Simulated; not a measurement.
# Fixed-spin-moment curve of MnPt (P4/mmm)

The source of the geometry is a structure as deposited in COD; atoms and cell stay fixed.

The runs share PBE, 12×12×9 k mesh, Fermi–Dirac smearing of 0.05 eV. PAW means the program on its default frozen-core files; LAPW is all-electron LAPW. Site moments are integrated in spheres about the atoms, whose radii differ between the methods.

Input of the first run:

```yaml
crystal:
  lattice:
    - [2.83, 0.0, 0.0]
    - [0.0, 2.83, 0.0]
    - [0.0, 0.0, 3.66]
  atoms:
    - { symbol: Mn, position: [0.0, 0.0, 0.0], spin: 4.0 }
    - { symbol: Pt, position: [0.5, 0.5, 0.5] }
magnetization:
  spin_polarized: true
kpoints:
  mp_grid: { grid: [12, 12, 9] }
scf:
  occupations: { method: fermi_dirac, width: 0.05 }
  lower_state_search: "off"
hamiltonian:
  xc: pbe
  pseudopotentials: { kind: paw }
output:
  forces: true
  stress: true
  eigenvalues: true
  populations: true
  dos: { projected: true, de: 0.1, e_range: [-8, 5] }
  write_density: true
  write_potential: true
  elf: true
  volumetric_format: npy
```

Command: `dft run input.yaml --threads 1 --pin off --max-ram 3072MiB --backend cpu --events-out ev --progress --plain --runs-dir out`

The input for «total moment held at 1.06 μB» by PAW differs from it in these lines, output keys apart:

```diff
-    - { symbol: Mn, position: [0.0, 0.0, 0.0], spin: 4.0 }
-    - { symbol: Pt, position: [0.5, 0.5, 0.5] }
+    - { symbol: Mn, position: [0.0, 0.0, 0.0], spin: 0.956 }
+    - { symbol: Pt, position: [0.5, 0.5, 0.5], spin: 0.104 }
+  initial_magnetization: 1.06
+  spin_locking: { lock_magnetization: hard }
```

The input for «total moment held at 5.72 μB» by LAPW differs from it in these lines, output keys apart:

```diff
-    - { symbol: Mn, position: [0.0, 0.0, 0.0], spin: 4.0 }
-    - { symbol: Pt, position: [0.5, 0.5, 0.5] }
+    - { symbol: Mn, position: [0.0, 0.0, 0.0], spin: 5.157 }
+    - { symbol: Pt, position: [0.5, 0.5, 0.5], spin: 0.563 }
+  initial_magnetization: 5.72
+  spin_locking: { lock_magnetization: hard }
-  pseudopotentials: { kind: paw }
+  pseudopotentials: { kind: all_electron, lapw: { basis_error: 0.001 } }
```

Each run fixes M = N↑ − N↓ with two Fermi levels; the holding field B = (E_F↑ − E_F↓)/2μB is the slope of the free energy against M over μB. Energies count from each method's free run. The held moment starts on the atoms that carry the free run's moments.

The free PAW run: Site moments (μB): Mn1 3.76, Pt2 0.39. Cell moment 4.23 μB.

```json
{"M (μB/cell)": "0.00", "ΔF PAW (meV/cell)": "+920.4", "ΔF LAPW (meV/cell)": "–", "B, PAW (T)": "–", "largest site moment, PAW (μB)": "0.00", "pressure, PAW (GPa)": "-20.4"}
{"M (μB/cell)": "1.06", "ΔF PAW (meV/cell)": "+711.2", "ΔF LAPW (meV/cell)": "–", "B, PAW (T)": "-4024", "largest site moment, PAW (μB)": "1.21", "pressure, PAW (GPa)": "-16.9"}
{"M (μB/cell)": "2.12", "ΔF PAW (meV/cell)": "+467.9", "ΔF LAPW (meV/cell)": "+466.0", "B, PAW (T)": "-3917", "largest site moment, PAW (μB)": "2.10", "pressure, PAW (GPa)": "-13.3"}
{"M (μB/cell)": "2.96", "ΔF PAW (meV/cell)": "+253.6", "ΔF LAPW (meV/cell)": "+253.6", "B, PAW (T)": "-4979", "largest site moment, PAW (μB)": "2.88", "pressure, PAW (GPa)": "-7.1"}
{"M (μB/cell)": "3.60", "ΔF PAW (meV/cell)": "+81.5", "ΔF LAPW (meV/cell)": "+81.3", "B, PAW (T)": "-3980", "largest site moment, PAW (μB)": "3.36", "pressure, PAW (GPa)": "-1.3"}
{"M (μB/cell)": "4.66", "ΔF PAW (meV/cell)": "+97.1", "ΔF LAPW (meV/cell)": "+97.1", "B, PAW (T)": "+8430", "largest site moment, PAW (μB)": "3.98", "pressure, PAW (GPa)": "9.2"}
{"M (μB/cell)": "5.08", "ΔF PAW (meV/cell)": "+417.1", "ΔF LAPW (meV/cell)": "–", "B, PAW (T)": "+17366", "largest site moment, PAW (μB)": "4.14", "pressure, PAW (GPa)": "14.1"}
{"M (μB/cell)": "5.72", "ΔF PAW (meV/cell)": "+1275.0", "ΔF LAPW (meV/cell)": "+1274.2", "B, PAW (T)": "+29017", "largest site moment, PAW (μB)": "4.33", "pressure, PAW (GPa)": "22.9"}
```

Against an unpolarised PAW run, spin polarisation gains 460.2 meV per atom; the pressure goes from -20.4 to 4.8 GPa, the usual magnetovolume effect: the magnetic state wants the larger volume.

Separate runs put a uniform field on the spins (g = 2):

```json
{"field (T)": "200", "M PAW (μB/cell)": "4.253", "M LAPW (μB/cell)": "4.253"}
{"field (T)": "1000", "M PAW (μB/cell)": "4.312", "M LAPW (μB/cell)": "4.312"}
{"field (T)": "3000", "M PAW (μB/cell)": "4.407", "M LAPW (μB/cell)": "4.407"}
```

The rows needn't lie on one branch: at M = 0 the run is unmagnetised, so slopes across such rows needn't follow B.

The runs typed with the search for lower states off end where their start leads. Spin–orbit coupling is left out although heavy atoms are present. The magnetic state is the one that this cell and start allow. It needn't be the compound's measured order, which may need a larger cell or be absent.

Time and hardware: 22 timed runs behind this (inputs of 2 atoms) took 6.8 s to 2.1 min of wall time each (median 18 s), on one thread of Arm Neoverse V1. The hosts were shared, and the program was a development build.
